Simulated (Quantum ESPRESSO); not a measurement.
# TaRu (P4/mmm) in Quantum ESPRESSO: equation of state

How stiff is TaRu in PBEsol, and what volume does it want? The cell is scaled to several volumes.

Program: Quantum ESPRESSO 7.5. These are calculated values, not measurements. Logs are shortened: lines on timing, memory, paths and dates and some standing lists are left out, and cuts for length are marked.

### 1 The structure

Symmetry: P4/mmm, No. 123, tetragonal system. Conventional cell: a = 3.053 Å, b = 3.053 Å, c = 3.389 Å, α = 90.00°, β = 90.00°, γ = 90.00°. Ta (site symmetry 4/mmm) is surrounded by 8 Ru at 2.74 Å and 4 Ta at 3.05 Å. Ru (site symmetry 4/mmm) is surrounded by 8 Ta at 2.74 Å and 4 Ru at 3.05 Å.

### 2 Single point, PBEsol, 14.85 Å³/atom

Input file pw.in:

```
&CONTROL
  calculation = 'scf'
  prefix = 'pwscf'
  outdir = './tmp'
  pseudo_dir = './pseudo'
  tprnfor = .true.
  tstress = .true.
  disk_io = 'nowf'
/
&SYSTEM
  ibrav = 0
  nat = 2
  ntyp = 2
  ecutwfc = 56
  ecutrho = 448
  nbnd = 22
  occupations = 'smearing'
  smearing = 'fd'
  degauss = 0.00367493
/
&ELECTRONS
  conv_thr = 4d-10
  electron_maxstep = 120
  mixing_beta = 0.5
/
ATOMIC_SPECIES
Ta   180.9479 ta_pbesol_v1.uspp.F.UPF
Ru   101.0700 ru_pbesol_v1.2.uspp.F.UPF
CELL_PARAMETERS angstrom
   2.9906763899    0.0000000000    0.0000000000
   0.0000000000    2.9906763899    0.0000000000
   0.0000000000    0.0000000000    3.3198173224
ATOMIC_POSITIONS crystal
Ta     0.5000000000    0.5000000000    0.5000000000
Ru     0.0000000000    0.0000000000    0.0000000000
K_POINTS automatic
9 9 8 0 0 0
```

Potentials or basis: GBRV 1.5 PBEsol.

On the command line:

```console
$ OMP_NUM_THREADS=1 mpirun -n 2 pw.x -nk 2 -in pw.in > pw.out
```

pw.out:

```text
This program is part of the open-source Quantum ESPRESSO suite
     for quantum simulation of materials; please cite
[... 13 lines left out ...]
     --------------------
     sticks:   dense  smooth     PW     G-vecs:    dense   smooth      PW
     Sum        1137     577    177                32059    11293    1985

     Using Slab Decomposition

     bravais-lattice index     =            0
     lattice parameter (alat)  =       5.6516  a.u.
     unit-cell volume          =     200.3778 (a.u.)^3
     number of atoms/cell      =            2
     number of atomic types    =            2
     number of electrons       =        29.00
     number of Kohn-Sham states=           22
     kinetic-energy cutoff     =      56.0000  Ry
     charge density cutoff     =     448.0000  Ry
     scf convergence threshold =      4.0E-10
     mixing beta               =       0.5000
     number of iterations used =            8  plain     mixing
     Exchange-correlation= SLA  PW   PSX  PSC
                           (   1   4  10   8   0   0   0)

     celldm(1)=   5.651559  celldm(2)=   0.000000  celldm(3)=   0.000000
     celldm(4)=   0.000000  celldm(5)=   0.000000  celldm(6)=   0.000000

     crystal axes: (cart. coord. in units of alat)
               a(1) = (   1.000000   0.000000   0.000000 )
               a(2) = (   0.000000   1.000000   0.000000 )
               a(3) = (   0.000000   0.000000   1.110056 )

     reciprocal axes: (cart. coord. in units 2 pi/alat)
               b(1) = (  1.000000  0.000000  0.000000 )
               b(2) = (  0.000000  1.000000  0.000000 )
               b(3) = (  0.000000  0.000000  0.900856 )

     PseudoPot. # 1 for Ta read from file:
     ta_pbesol_v1.uspp.F.UPF
     Pseudo is Ultrasoft + core correction, Zval = 13.0
     Generated by new atomic code, or converted to UPF format
     Using radial grid of  921 points,  7 beta functions with:
                l(1) =   0
                l(2) =   0
                l(3) =   1
                l(4) =   1
                l(5) =   2
                l(6) =   2
                l(7) =   3
     Q(r) pseudized with  6 coefficients,  rinner =    1.300   1.300   1.300
                                                       1.300   1.300   1.300
                                                       1.300

     PseudoPot. # 2 for Ru read from file:
     ru_pbesol_v1.2.uspp.F.UPF
     Pseudo is Ultrasoft + core correction, Zval = 16.0
     Generated by new atomic code, or converted to UPF format
     Using radial grid of  967 points,  6 beta functions with:
                l(1) =   0
                l(2) =   0
                l(3) =   1
                l(4) =   1
                l(5) =   2
                l(6) =   2
     Q(r) pseudized with  8 coefficients,  rinner =    1.300   1.300   1.300
                                                       1.300   1.300

     atomic species   valence    mass     pseudopotential
     Ta               13.00   180.94790     Ta( 1.00)
     Ru               16.00   101.07000     Ru( 1.00)

     16 Sym. Ops., with inversion, found

   Cartesian axes

     site n.     atom                  positions (alat units)
         1        Ta     tau(   1) = (   0.5000000   0.5000000   0.5550278  )
         2        Ru     tau(   2) = (   0.0000000   0.0000000   0.0000000  )

     number of k points=    75  Fermi-Dirac smearing, width (Ry)=  0.0037
                       cart. coord. in units 2pi/alat
        k(    1) = (   0.0000000   0.0000000   0.0000000), wk =   0.0030864
        k(    2) = (   0.0000000   0.0000000   0.1126070), wk =   0.0061728
        k(    3) = (   0.0000000   0.0000000   0.2252139), wk =   0.0061728
        k(    4) = (   0.0000000   0.0000000   0.3378209), wk =   0.0061728
        k(    5) = (   0.0000000   0.0000000  -0.4504279), wk =   0.0030864
        k(    6) = (   0.0000000   0.1111111   0.0000000), wk =   0.0123457
[... 67 lines left out ...]
        k(   74) = (   0.4444444   0.4444444   0.3378209), wk =   0.0246914
        k(   75) = (   0.4444444   0.4444444  -0.4504279), wk =   0.0123457

     Dense  grid:    32059 G-vectors     FFT dimensions: (  40,  40,  45)

     Smooth grid:    11293 G-vectors     FFT dimensions: (  27,  27,  30)

     Initial potential from superposition of free atoms

     starting charge      27.9990, renormalised to      29.0000

     negative rho (up, down):  1.686E-01 0.000E+00
     Starting wfcs are   26 randomized atomic wfcs

     Self-consistent Calculation

     iteration #  1     ecut=    56.00 Ry     beta= 0.50
     Davidson diagonalization with overlap
     ethr =  1.00E-02,  avg # of iterations =  3.4

     negative rho (up, down):  1.689E-01 0.000E+00

     total energy              =    -335.74490173 Ry
     estimated scf accuracy    <       0.90565647 Ry

     iteration #  2     ecut=    56.00 Ry     beta= 0.50
     Davidson diagonalization with overlap
     ethr =  3.12E-03,  avg # of iterations =  2.0

     negative rho (up, down):  1.682E-01 0.000E+00

     total energy              =    -335.72725711 Ry
     estimated scf accuracy    <       1.90858088 Ry
[... 64 lines left out ...]
     iteration # 10     ecut=    56.00 Ry     beta= 0.50
     Davidson diagonalization with overlap
     ethr =  5.07E-12,  avg # of iterations =  2.2

     negative rho (up, down):  1.704E-01 0.000E+00

     total energy              =    -336.04089790 Ry
     estimated scf accuracy    <          7.9E-10 Ry

     iteration # 11     ecut=    56.00 Ry     beta= 0.50
     Davidson diagonalization with overlap
     ethr =  2.73E-12,  avg # of iterations =  1.0

     negative rho (up, down):  1.704E-01 0.000E+00

     End of self-consistent calculation

          k = 0.0000 0.0000 0.0000 (  1439 PWs)   bands (ev):

   -50.0227 -45.2863 -20.0815 -19.9928 -19.9928 -11.7152 -11.5515 -11.5515
    13.9499  16.5724  16.8253  20.4012  20.4012  21.3452  23.4279  24.8907
    27.6797  27.8080  27.8080  29.8572  32.7026  32.7026

          k = 0.0000 0.0000 0.1126 (  1427 PWs)   bands (ev):

   -50.0215 -45.2863 -20.0875 -19.9905 -19.9905 -11.7539 -11.5542 -11.5542
    14.2733  16.8037  16.9844  20.4527  20.4527  21.4342  23.0303  24.8435
    26.9325  26.9325  27.4798  29.0234  33.9250  33.9250

          k = 0.0000 0.0000 0.2252 (  1423 PWs)   bands (ev):

   -50.0188 -45.2863 -20.1019 -19.9848 -19.9848 -11.8463 -11.5607 -11.5607
    15.1719  17.3847  17.4482  20.6145  20.6145  21.6705  22.0454  24.5188
    25.4616  25.4616  26.9870  27.4817  36.4012  36.4012
[... 421 lines left out ...]
          k = 0.4444 0.4444 0.3378 (  1415 PWs)   bands (ev):

   -49.9848 -45.2292 -20.1607 -20.1593 -20.0811 -12.0408 -12.0382 -11.8291
    18.3535  18.7252  18.8976  19.2274  20.7377  20.8058  23.0861  23.4553
    26.7643  28.1202  31.2219  31.8520  32.8865  33.4539

          k = 0.4444 0.4444-0.4504 (  1402 PWs)   bands (ev):

   -49.9842 -45.2281 -20.1568 -20.1548 -20.0918 -12.0486 -12.0442 -11.8583
    18.8495  19.0360  19.3480  19.8101  20.1243  20.1778  22.5611  23.4205
    26.9599  28.1450  31.3026  31.4800  33.2926  33.9793

     the Fermi energy is    23.0061 ev

!    total energy              =    -336.04089790 Ry
     estimated scf accuracy    <          8.7E-12 Ry
     smearing contrib. (-TS)   =      -0.00152450 Ry
     internal energy E=F+TS    =    -336.03937340 Ry

     The total energy is F=E-TS. E is the sum of the following terms:
     one-electron contribution =     -48.86117287 Ry
     hartree contribution      =      43.81851598 Ry
     xc contribution           =     -67.96191607 Ry
     ewald contribution        =    -263.03480044 Ry

     convergence has been achieved in  11 iterations

     negative rho (up, down):  1.704E-01 0.000E+00

     Forces acting on atoms (cartesian axes, Ry/au):

     atom    1 type  1   force =     0.00000000    0.00000000    0.00000000
     atom    2 type  2   force =     0.00000000    0.00000000    0.00000000

     Total force =     0.000000     Total SCF correction =     0.000000

     Computing stress (Cartesian axis) and pressure

     negative rho (up, down):  1.704E-01 0.000E+00
          total   stress  (Ry/bohr**3)                   (kbar)     P=      124.54
   0.00083380   0.00000000   0.00000000          122.66        0.00        0.00
   0.00000000   0.00083380   0.00000000            0.00      122.66        0.00
   0.00000000   0.00000000   0.00087216            0.00        0.00      128.30

=------------------------------------------------------------------------------=
   JOB DONE.
=------------------------------------------------------------------------------=
```

Wall time 21 s (2 MPI ranks of Arm Neoverse V2, shared host); peak memory 0.34 GiB.

Results:

| Quantity | Value |
| --- | --- |
| Free energy | -4572.0693 eV |
| Pressure | 12.5 GPa |
| Band gap on the k mesh | none (metal or under the smearing width) |

### 3 Single point, PBEsol, 15.16 Å³/atom

pw.in, as its differences from that of step 2:

```diff
@@ -29,5 +29,5 @@
 CELL_PARAMETERS angstrom
-   2.9906763899    0.0000000000    0.0000000000
-   0.0000000000    2.9906763899    0.0000000000
-   0.0000000000    0.0000000000    3.3198173224
+   3.0117381852    0.0000000000    0.0000000000
+   0.0000000000    3.0117381852    0.0000000000
+   0.0000000000    0.0000000000    3.3431970880
 ATOMIC_POSITIONS crystal
```

Potentials or basis: GBRV 1.5 PBEsol.

On the command line:

```console
$ OMP_NUM_THREADS=1 mpirun -n 2 pw.x -nk 2 -in pw.in > pw.out
```

Wall time 20 s (2 MPI ranks of Arm Neoverse V2, shared host); peak memory 0.34 GiB.

It converged, with:

```yaml
Free_energy: -4572.1054 eV
Pressure: 5.9 GPa
Band_gap_on_the_k_mesh: none (metal or under the smearing width)
```

### 4 Single point, PBEsol, 15.48 Å³/atom

pw.in, as its differences from that of step 3:

```diff
@@ -29,5 +29,5 @@
 CELL_PARAMETERS angstrom
-   3.0117381852    0.0000000000    0.0000000000
-   0.0000000000    3.0117381852    0.0000000000
-   0.0000000000    0.0000000000    3.3431970880
+   3.0325094497    0.0000000000    0.0000000000
+   0.0000000000    3.0325094497    0.0000000000
+   0.0000000000    0.0000000000    3.3662543482
 ATOMIC_POSITIONS crystal
```

On the command line:

```console
$ OMP_NUM_THREADS=1 mpirun -n 2 pw.x -nk 2 -in pw.in > pw.out
```

Run time: 19 s. Hardware: 2 MPI ranks of Arm Neoverse V2, shared host; peak memory 0.36 GiB.

It converged, with:

* Free energy: -4572.1169 eV
* Pressure: 0.0 GPa
* Band gap on the k mesh: none (metal or under the smearing width)

### 5 Single point, PBEsol, 15.79 Å³/atom

pw.in, as its differences from that of step 4:

```diff
@@ -29,5 +29,5 @@
 CELL_PARAMETERS angstrom
-   3.0325094497    0.0000000000    0.0000000000
-   0.0000000000    3.0325094497    0.0000000000
-   0.0000000000    0.0000000000    3.3662543482
+   3.0530000000    0.0000000000    0.0000000000
+   0.0000000000    3.0530000000    0.0000000000
+   0.0000000000    0.0000000000    3.3890000000
 ATOMIC_POSITIONS crystal
```

On the command line:

```console
$ OMP_NUM_THREADS=1 mpirun -n 2 pw.x -nk 2 -in pw.in > pw.out
```

It took 19 s on 2 MPI ranks of Arm Neoverse V2, shared host; peak memory 0.36 GiB.

The run converged. Its results:

```yaml
Free_energy: -4572.1062 eV
Pressure: -5.3 GPa
Band_gap_on_the_k_mesh: none (metal or under the smearing width)
```

### 6 Single point, PBEsol, 16.11 Å³/atom

pw.in, as its differences from that of step 5:

```diff
@@ -29,5 +29,5 @@
 CELL_PARAMETERS angstrom
-   3.0530000000    0.0000000000    0.0000000000
-   0.0000000000    3.0530000000    0.0000000000
-   0.0000000000    0.0000000000    3.3890000000
+   3.0732191323    0.0000000000    0.0000000000
+   0.0000000000    3.0732191323    0.0000000000
+   0.0000000000    0.0000000000    3.4114443627
 ATOMIC_POSITIONS crystal
```

Potentials or basis: GBRV 1.5 PBEsol.

On the command line:

```console
$ OMP_NUM_THREADS=1 mpirun -n 2 pw.x -nk 2 -in pw.in > pw.out
```

Wall time 21 s (2 MPI ranks of Arm Neoverse V2, shared host); peak memory 0.36 GiB.

It converged, with:

| Item | Value |
| --- | --- |
| Free energy | -4572.0758 eV |
| Pressure | -10.1 GPa |
| Band gap on the k mesh | none (metal or under the smearing width) |

### 7 Single point, PBEsol, 16.43 Å³/atom

pw.in, as its differences from that of step 6:

```diff
@@ -29,5 +29,5 @@
 CELL_PARAMETERS angstrom
-   3.0732191323    0.0000000000    0.0000000000
-   0.0000000000    3.0732191323    0.0000000000
-   0.0000000000    0.0000000000    3.4114443627
+   3.0931756599    0.0000000000    0.0000000000
+   0.0000000000    3.0931756599    0.0000000000
+   0.0000000000    0.0000000000    3.4335972195
 ATOMIC_POSITIONS crystal
```

On the command line:

```console
$ OMP_NUM_THREADS=1 mpirun -n 2 pw.x -nk 2 -in pw.in > pw.out
```

It took 21 s on 2 MPI ranks of Arm Neoverse V2, shared host; peak memory 0.36 GiB.

The run converged. Its results:

```yaml
Free_energy: -4572.0275 eV
Pressure: -14.4 GPa
Band_gap_on_the_k_mesh: none (metal or under the smearing width)
```

### 8 Single point, PBEsol, 16.74 Å³/atom

pw.in, as its differences from that of step 7:

```diff
@@ -29,5 +29,5 @@
 CELL_PARAMETERS angstrom
-   3.0931756599    0.0000000000    0.0000000000
-   0.0000000000    3.0931756599    0.0000000000
-   0.0000000000    0.0000000000    3.4335972195
+   3.1128779469    0.0000000000    0.0000000000
+   0.0000000000    3.1128779469    0.0000000000
+   0.0000000000    0.0000000000    3.4554678552
 ATOMIC_POSITIONS crystal
```

On the command line:

```console
$ OMP_NUM_THREADS=1 mpirun -n 2 pw.x -nk 2 -in pw.in > pw.out
```

Run time: 20 s. Hardware: 2 MPI ranks of Arm Neoverse V2, shared host; peak memory 0.38 GiB.

Results (log left out):

```yaml
Free_energy: -4571.9632 eV
Pressure: -18.2 GPa
Band_gap_on_the_k_mesh: none (metal or under the smearing width)
```

### 9 Equation of state, PBEsol

Potentials or basis: GBRV 1.5 PBEsol.

This step only gathers the single runs of the series.

Results:

```
Equilibrium volume                        : 15.48 Å³/atom
Bulk modulus at fixed shape and positions : 274 GPa
Pressure derivative of the bulk modulus   : 4.3
```

Energy against volume, from the lowest point:
| volume (Å³/atom) | energy (meV/atom) |
| --- | --- |
| 14.846 | 23.76 |
| 15.162 | 5.73 |
| 15.478 | 0.00 |
| 15.794 | 5.32 |
| 16.110 | 20.55 |
| 16.426 | 44.70 |
| 16.742 | 76.83 |

Caveat: the cell was scaled at fixed shape and fractional positions, which overstates the stiffness of a crystal with free parameters, most of all of layers and chains.
